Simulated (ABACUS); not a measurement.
The system is NiS.

```xyz
4
Lattice="3.4250 0.0000 0.0000 -1.7125 2.9661 0.0000 0.0000 0.0000 5.3400" Properties=species:S:1:pos:R:3 pbc="T T T"
Ni    0.0000    0.0000    2.6700
Ni    0.0000    0.0000    0.0000
S     1.7125    0.9887    4.0050
S     0.0000    1.9774    1.3350
```

| Quantity | Value |
| --- | --- |
| Program | ABACUS 3.10.1 |
| Task | relaxation of cell and atoms |
| Functional | revPBE |
| Dispersion | D2 |
| Potentials or basis | PseudoDojo NC SR 0.4.1 PBE standard |
| Cutoff | 1333 eV |
| Density cutoff | 5333 eV |
| Basis | plane waves |
| k mesh | 6 × 6 × 4 |
| Occupations | fermi-dirac, width 0.05 eV |
| Spin | collinear spin, ferromagnetic start |
| Starting moments | [1.0, 1.0, 0.0, 0.0] μB |

At the start: pressure -5.7 GPa; volume 13.56 Å³/atom.

Where does the relaxation end?

Over 20 steps the energy falls by 10.5 meV/atom and the volume is 13.00 Å³/atom (-4.1 %); space group P6_3/mmc (No. 194, to 0.05 Å); moment 0.00 μB per cell.

The path:
```tsv
step	energy change (eV)	largest force (eV/Å)	pressure (GPa)	volume (Å³)
1	0.0000	0.0000	-5.65	54.25
2	-0.0065	0.0000	-5.22	54.05
3	-0.0175	0.0000	-4.36	53.68
4	-0.0294	0.0000	-3.10	53.17
5	-0.0381	0.0000	-1.52	52.56
6	-0.0407	0.0000	0.27	51.91
7	-0.0407	0.0000	0.26	51.91
8	-0.0408	0.0000	0.25	51.91
9	-0.0408	0.0000	0.23	51.92
10	-0.0409	0.0000	0.20	51.93
11	-0.0409	0.0000	0.17	51.94
12	-0.0410	0.0000	0.13	51.95
13	-0.0411	0.0000	0.09	51.96
14	-0.0412	0.0000	0.05	51.97
15	-0.0413	0.0000	0.00	51.99
16	-0.0414	0.0000	-0.05	52.00
17	-0.0416	0.0000	-0.10	52.01
18	-0.0417	0.0000	-0.15	52.02
19	-0.0418	0.0000	-0.17	52.02
20	-0.0419	0.0000	-0.16	52.01
```

Final structure:
```cif
data_structure
_symmetry_space_group_name_H-M 'P 1'
_symmetry_Int_Tables_number 1
_cell_length_a 3.3872
_cell_length_b 3.3872
_cell_length_c 5.2341
_cell_angle_alpha 90.000
_cell_angle_beta 90.000
_cell_angle_gamma 120.000
_cell_volume 52.01
loop_
_atom_site_label
_atom_site_type_symbol
_atom_site_fract_x
_atom_site_fract_y
_atom_site_fract_z
_atom_site_occupancy
Ni1 Ni 0.00000 0.00000 0.50000 1
Ni2 Ni 0.00000 0.00000 0.00000 1
S1 S 0.66667 0.33333 0.75000 1
S2 S 0.33333 0.66667 0.25000 1
```

Caveat: the potentials were made for another functional, which shifts forces and pressure; pairwise dispersion overbinds metals, which lowers pressure and volume.

The revPBE+D2 cell relaxation behind this (4 atoms in its input) needed 11 min of wall time on 4 MPI ranks of Intel Xeon 6975P-C (Granite Rapids). The host was shared with other jobs.
